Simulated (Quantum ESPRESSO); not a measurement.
# TiPd (Pm-3m) in Quantum ESPRESSO: reference runs, part 2 of 2

Quantum ESPRESSO 7.5. Earlier steps stand in the parts before.

## Step 3: Single point, PBE (atoms moved at random, drawn with an rms of 0.05 Å)

File pw.in:

```
&CONTROL
  calculation = 'scf'
  prefix = 'pwscf'
  outdir = './tmp'
  pseudo_dir = './pseudo'
  tprnfor = .true.
  tstress = .true.
  disk_io = 'nowf'
/
&SYSTEM
  ibrav = 0
  nat = 2
  ntyp = 2
  ecutwfc = 60
  ecutrho = 440
  nbnd = 22
  occupations = 'smearing'
  smearing = 'fd'
  degauss = 0.00367493
/
&ELECTRONS
  conv_thr = 4d-10
  electron_maxstep = 120
  mixing_beta = 0.5
/
ATOMIC_SPECIES
Pd   106.4200 Pd_ONCV_PBE-1.0.oncvpsp.upf
Ti    47.8670 ti_pbe_v1.4.uspp.F.UPF
CELL_PARAMETERS angstrom
   3.1800000000    0.0000000000    0.0000000000
   0.0000000000    3.1800000000    0.0000000000
   0.0000000000    0.0000000000    3.1800000000
ATOMIC_POSITIONS crystal
Pd    -0.0124700000    0.0034690000    0.0022850000
Ti     0.5112770000    0.4998440000    0.5009190000
K_POINTS automatic
8 8 8 0 0 0
```

Potentials or basis: SSSP 1.3 efficiency PBE.

The run is started by

```bash
$ OMP_NUM_THREADS=1 pw.x -in pw.in > pw.out
```

pw.out:

```text
This program is part of the open-source Quantum ESPRESSO suite
     for quantum simulation of materials; please cite
[... 6 lines left out ...]
     --------------------
     sticks:   dense  smooth     PW     G-vecs:    dense   smooth      PW
     Sum        1265     681    221                33833    13613    2373

     Using Slab Decomposition

     bravais-lattice index     =            0
     lattice parameter (alat)  =       6.0093  a.u.
     unit-cell volume          =     217.0091 (a.u.)^3
     number of atoms/cell      =            2
     number of atomic types    =            2
     number of electrons       =        30.00
     number of Kohn-Sham states=           22
     kinetic-energy cutoff     =      60.0000  Ry
     charge density cutoff     =     440.0000  Ry
     scf convergence threshold =      4.0E-10
     mixing beta               =       0.5000
     number of iterations used =            8  plain     mixing
     Exchange-correlation=  SLA  PW   PBX  PBC
                           (   1   4   3   4   0   0   0)

     celldm(1)=   6.009329  celldm(2)=   0.000000  celldm(3)=   0.000000
     celldm(4)=   0.000000  celldm(5)=   0.000000  celldm(6)=   0.000000

     crystal axes: (cart. coord. in units of alat)
               a(1) = (   1.000000   0.000000   0.000000 )
               a(2) = (   0.000000   1.000000   0.000000 )
               a(3) = (   0.000000   0.000000   1.000000 )

     reciprocal axes: (cart. coord. in units 2 pi/alat)
               b(1) = (  1.000000  0.000000  0.000000 )
               b(2) = (  0.000000  1.000000  0.000000 )
               b(3) = (  0.000000  0.000000  1.000000 )

     PseudoPot. # 1 for Pd read from file:
     Pd_ONCV_PBE-1.0.oncvpsp.upf
     Pseudo is Norm-conserving, Zval = 18.0
     Generated using ONCVPSP code by D. R. Hamann
     Using radial grid of 1410 points,  6 beta functions with:
                l(1) =   0
                l(2) =   0
                l(3) =   1
                l(4) =   1
                l(5) =   2
                l(6) =   2

     PseudoPot. # 2 for Ti read from file:
     ti_pbe_v1.4.uspp.F.UPF
     Pseudo is Ultrasoft + core correction, Zval = 12.0
     Generated by new atomic code, or converted to UPF format
     Using radial grid of  851 points,  6 beta functions with:
                l(1) =   0
                l(2) =   0
                l(3) =   1
                l(4) =   1
                l(5) =   2
                l(6) =   2
     Q(r) pseudized with  6 coefficients,  rinner =    1.000   1.000   1.000
                                                       1.000   1.000

     atomic species   valence    mass     pseudopotential
     Pd               18.00   106.42000     Pd( 1.00)
     Ti               12.00    47.86700     Ti( 1.00)

     No symmetry found

   Cartesian axes

     site n.     atom                  positions (alat units)
         1        Pd     tau(   1) = (  -0.0124700   0.0034690   0.0022850  )
         2        Ti     tau(   2) = (   0.5112770   0.4998440   0.5009190  )

     number of k points=   260  Fermi-Dirac smearing, width (Ry)=  0.0037

     Number of k-points >= 100: set verbosity='high' to print them.

     Dense  grid:    33833 G-vectors     FFT dimensions: (  45,  45,  45)

     Smooth grid:    13613 G-vectors     FFT dimensions: (  30,  30,  30)

     Check: negative core charge=   -0.000004

     Initial potential from superposition of free atoms

     starting charge      28.9996, renormalised to      30.0000

     negative rho (up, down):  1.346E-03 0.000E+00
     Starting wfcs are   20 randomized atomic wfcs +    2 random wfcs

     Self-consistent Calculation

     iteration #  1     ecut=    60.00 Ry     beta= 0.50
     Davidson diagonalization with overlap
     ethr =  1.00E-02,  avg # of iterations =  3.1

     negative rho (up, down):  4.612E-04 0.000E+00

     total energy              =    -369.90154558 Ry
     estimated scf accuracy    <       4.26757053 Ry

     iteration #  2     ecut=    60.00 Ry     beta= 0.50
     Davidson diagonalization with overlap
     ethr =  1.00E-02,  avg # of iterations =  2.2

     negative rho (up, down):  8.395E-04 0.000E+00

     total energy              =    -372.45973106 Ry
     estimated scf accuracy    <       7.20751843 Ry

     iteration #  3     ecut=    60.00 Ry     beta= 0.50
     Davidson diagonalization with overlap
     ethr =  1.00E-02,  avg # of iterations =  2.0

     negative rho (up, down):  1.039E-03 0.000E+00

     total energy              =    -372.42485081 Ry
     estimated scf accuracy    <       1.58779101 Ry

     iteration #  4     ecut=    60.00 Ry     beta= 0.50
     Davidson diagonalization with overlap
     ethr =  5.29E-03,  avg # of iterations =  1.3

     negative rho (up, down):  9.398E-04 0.000E+00

     total energy              =    -372.56407319 Ry
     estimated scf accuracy    <       0.14845083 Ry

     iteration #  5     ecut=    60.00 Ry     beta= 0.50
     Davidson diagonalization with overlap
     ethr =  4.95E-04,  avg # of iterations =  1.7

     negative rho (up, down):  9.855E-04 0.000E+00

     total energy              =    -372.46225257 Ry
     estimated scf accuracy    <       0.27163591 Ry

     iteration #  6     ecut=    60.00 Ry     beta= 0.50
     Davidson diagonalization with overlap
     ethr =  4.95E-04,  avg # of iterations =  2.4

     negative rho (up, down):  9.704E-04 0.000E+00

     total energy              =    -372.52792441 Ry
     estimated scf accuracy    <       0.12585403 Ry

     iteration #  7     ecut=    60.00 Ry     beta= 0.50
     Davidson diagonalization with overlap
     ethr =  4.20E-04,  avg # of iterations =  1.0

     negative rho (up, down):  9.313E-04 0.000E+00

     total energy              =    -372.52271471 Ry
     estimated scf accuracy    <       0.04136254 Ry

     iteration #  8     ecut=    60.00 Ry     beta= 0.50
     Davidson diagonalization with overlap
     ethr =  1.38E-04,  avg # of iterations =  1.2

     negative rho (up, down):  9.290E-04 0.000E+00

     total energy              =    -372.52540609 Ry
     estimated scf accuracy    <       0.00117540 Ry

     iteration #  9     ecut=    60.00 Ry     beta= 0.50
     Davidson diagonalization with overlap
     ethr =  3.92E-06,  avg # of iterations =  2.2

     negative rho (up, down):  9.277E-04 0.000E+00

     total energy              =    -372.52554687 Ry
     estimated scf accuracy    <       0.00000252 Ry

     iteration # 10     ecut=    60.00 Ry     beta= 0.50
     Davidson diagonalization with overlap
     ethr =  8.38E-09,  avg # of iterations =  2.7

     negative rho (up, down):  9.244E-04 0.000E+00

     total energy              =    -372.52554479 Ry
     estimated scf accuracy    <       0.00000851 Ry

     iteration # 11     ecut=    60.00 Ry     beta= 0.50
     Davidson diagonalization with overlap
     ethr =  8.38E-09,  avg # of iterations =  2.4

     negative rho (up, down):  9.259E-04 0.000E+00

     total energy              =    -372.52554562 Ry
     estimated scf accuracy    <       0.00003217 Ry

     iteration # 12     ecut=    60.00 Ry     beta= 0.50
     Davidson diagonalization with overlap
     ethr =  8.38E-09,  avg # of iterations =  2.2

     negative rho (up, down):  9.259E-04 0.000E+00

     total energy              =    -372.52554854 Ry
     estimated scf accuracy    <       0.00000020 Ry

     iteration # 13     ecut=    60.00 Ry     beta= 0.50
     Davidson diagonalization with overlap
     ethr =  6.63E-10,  avg # of iterations =  1.5

     negative rho (up, down):  9.260E-04 0.000E+00

     total energy              =    -372.52554855 Ry
     estimated scf accuracy    <       0.00000002 Ry

     iteration # 14     ecut=    60.00 Ry     beta= 0.50
     Davidson diagonalization with overlap
     ethr =  8.08E-11,  avg # of iterations =  1.8

     negative rho (up, down):  9.260E-04 0.000E+00

     total energy              =    -372.52554855 Ry
     estimated scf accuracy    <          5.6E-09 Ry

     iteration # 15     ecut=    60.00 Ry     beta= 0.50
     Davidson diagonalization with overlap
     ethr =  1.87E-11,  avg # of iterations =  1.1

     negative rho (up, down):  9.260E-04 0.000E+00

     End of self-consistent calculation

     Number of k-points >= 100: set verbosity='high' to print the bands.

     the Fermi energy is    17.0626 ev

!    total energy              =    -372.52554855 Ry
     estimated scf accuracy    <          1.6E-10 Ry
     smearing contrib. (-TS)   =      -0.00217042 Ry
     internal energy E=F+TS    =    -372.52337814 Ry

     The total energy is F=E-TS. E is the sum of the following terms:
     one-electron contribution =    -130.29506183 Ry
     hartree contribution      =      79.11679213 Ry
     xc contribution           =     -42.81675305 Ry
     ewald contribution        =    -278.52835538 Ry

     convergence has been achieved in  15 iterations

     negative rho (up, down):  9.260E-04 0.000E+00

     Forces acting on atoms (cartesian axes, Ry/au):

     atom    1 type  1   force =     0.00915125   -0.00141412   -0.00053297
     atom    2 type  2   force =    -0.00915125    0.00141412    0.00053297

     Total force =     0.013117     Total SCF correction =     0.000003

     Computing stress (Cartesian axis) and pressure

     negative rho (up, down):  9.260E-04 0.000E+00
          total   stress  (Ry/bohr**3)                   (kbar)     P=       -3.74
  -0.00003346  -0.00000211  -0.00000079           -4.92       -0.31       -0.12
  -0.00000211  -0.00002152   0.00000012           -0.31       -3.16        0.02
  -0.00000079   0.00000012  -0.00002126           -0.12        0.02       -3.13

=------------------------------------------------------------------------------=
   JOB DONE.
=------------------------------------------------------------------------------=
```

Run time: 2.8 min. Hardware: 1 thread of Arm Neoverse V1, shared host; peak memory 0.29 GiB.

Results:

```yaml
Free_energy: -5068.4683 eV
Pressure: -0.4 GPa
Largest_force: 0.238 eV/Å
Band_gap_on_the_k_mesh: none (metal or under the smearing width)
```

Forces in eV/Å, atoms in the order of the input:
```
Pd   0.235 -0.036 -0.014
Ti  -0.235  0.036  0.014
```
